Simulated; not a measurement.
# ZrBrN

```xyz
6
Lattice="3.5810 0.0000 0.0000 0.0000 4.1160 0.0000 0.0000 0.0000 8.7010" Properties=species:S:1:pos:R:3 pbc="T T T"
Zr    0.0000    2.0580    0.8266
Zr    1.7905    0.0000    7.8744
Br    1.7905    2.0580    3.0454
Br    0.0000    0.0000    5.6557
N     1.7905    2.0580    8.3965
N     0.0000    0.0000    0.3045
```

Atoms are numbered in the order listed.

The geometry is COD entry 1537487, unchecked; take it as a test cell.

All numbers are computed: DFT, PBE, all-electron LAPW, scalar-relativistic; DFT, PBE, PAW with the program's default frozen-core files, scalar-relativistic.

For LAPW: a Γ-centred 6×5×3 k mesh, Fermi–Dirac smearing of 0.01 eV, basis error target 1 meV/atom, no spin polarisation. PAW takes a cutoff of 420 eV at this cell. The runs share mesh, smearing and spin set-up. Values come from LAPW unless marked.

```
Pressure at this cell                                                                                                  : 2.84 GPa
Band gap                                                                                                               : 1.61 eV, direct at Γ
Stress xx, yy, zz (compression positive)                                                                               : 3.43, 5.90, -0.80 GPa
Largest force                                                                                                          : 1.960 eV/Å on Zr1
Löwdin charges (with 0.17 e of the cell spilling out of the atomic basis, so their sizes and signs hang on that basis) : Zr1 1.10, Br3 -0.28, N5 -0.74 e
Bader charges (from the PAW run)                                                                                       : Zr1 +2.26, Br3 -0.62, N5 -1.64 e
Volume per atom                                                                                                        : 144.2 bohr³
```

Cost: of two timed runs behind this (inputs of 6 atoms), the shorter took 60 s of wall time and the longer 1.8 min, on 2 threads (processor not recorded). The program was a development build.
